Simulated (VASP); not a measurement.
The system is SnS2 (Berndtite-2T).

```xyz
3
Lattice="3.6390 0.0000 0.0000 -1.8195 3.1515 0.0000 0.0000 0.0000 5.8680" Properties=species:S:1:pos:R:3 pbc="T T T"
Sn    0.0000    0.0000    0.0000
S     1.8195    1.0505    4.4010
S     0.0000    2.1010    1.4670
```

| Item | Value |
| --- | --- |
| Program | VASP 6.6.1 |
| Task | relaxation of cell and atoms |
| Functional | PBE |
| Potentials or basis | VASP PAW PBE potentials, release 54 (Sn, S) |
| Cutoff | 580 eV |
| k mesh | 8 × 8 × 5 |
| Occupations | fermi-dirac, width 0.05 eV |
| Spin | no spin polarisation |

At the start: pressure 4.1 GPa; volume 22.43 Å³/atom.

Problem. Where does the relaxation end?

Solution. Over 38 steps the energy falls by 26.7 meV/atom and the volume is 27.06 Å³/atom (+20.6 %); space group P-3m1 (No. 164, to 0.05 Å).

Step by step:
```
step  energy change (eV)  largest force (eV/Å)  pressure (GPa)  volume (Å³)
   1              0.0000                0.2413            4.15        67.30
   2             -0.0112                0.6066           -2.68        73.11
   3             -0.0389                0.2446            0.15        70.34
   4             -0.0436                0.1847            0.11        70.76
   5             -0.0494                0.0180            0.04        71.95
   6             -0.0536                0.0160            0.05        72.31
   7             -0.0635                0.0073            0.13        73.41
   8             -0.0743                0.0203            0.47        75.55
   9             -0.0683                0.1380            1.64        79.65
  10             -0.0750                0.0994            1.07        77.43
  11             -0.0783                0.0056            0.42        78.65
  12             -0.0788                0.0773            0.00        79.51
  13             -0.0789                0.0673            0.06        79.39
  14             -0.0793                0.0532            0.03        79.50
  15             -0.0799                0.0111           -0.06        79.82
  16             -0.0799                0.0151           -0.05        79.79
  17             -0.0799                0.0038            0.01        79.74
  18             -0.0799                0.0022            0.02        79.74
  19             -0.0799                0.0036            0.02        79.75
  20             -0.0799                0.0048            0.02        79.76
  21             -0.0799                0.0071            0.02        79.78
  22             -0.0799                0.0115            0.02        79.82
  23             -0.0799                0.0204            0.02        79.91
  24             -0.0799                0.0154            0.02        79.86
  25             -0.0799                0.0153            0.02        79.87
  26             -0.0799                0.0160            0.02        79.90
  27             -0.0800                0.0168            0.01        79.97
  28             -0.0800                0.0179            0.00        80.09
  29             -0.0801                0.0205           -0.02        80.35
  30             -0.0801                0.0256           -0.07        80.87
  31             -0.0802                0.0177           -0.03        80.91
  32             -0.0802                0.0088            0.00        80.95
  33             -0.0802                0.0091            0.08        81.04
  34             -0.0802                0.0020            0.05        81.01
  35             -0.0802                0.0003            0.04        81.00
  36             -0.0802                0.0010            0.03        81.05
  37             -0.0802                0.0033            0.00        81.20
  38             -0.0802                0.0035            0.00        81.18
```

Final structure:
```xyz
3
Lattice="3.6979 0.0000 0.0000 -1.8490 3.2025 0.0000 0.0000 0.0000 6.8552" Properties=species:S:1:pos:R:3 pbc="T T T"
Sn    0.0000    0.0000    0.0000
S     1.8490    1.0675    5.3776
S     0.0000    2.1350    1.4776
```

Caveat: the volume moved by over 15 % at a fixed basis, so the end points are rough; this functional lacks dispersion, which binds the layers, so the pressure and a relaxed spacing across them are unreliable, and here the layers came unbound; the volume moved by +21 % from the deposited cell, more than functionals usually miss.

Run time: the PBE cell relaxation behind this (3 atoms in its input) needed 11 min on one MPI rank of Intel Xeon Platinum 8375C (Ice Lake). Launch command: `mpirun -np 1 vasp_std > vasp.out`. The host was shared with other jobs.
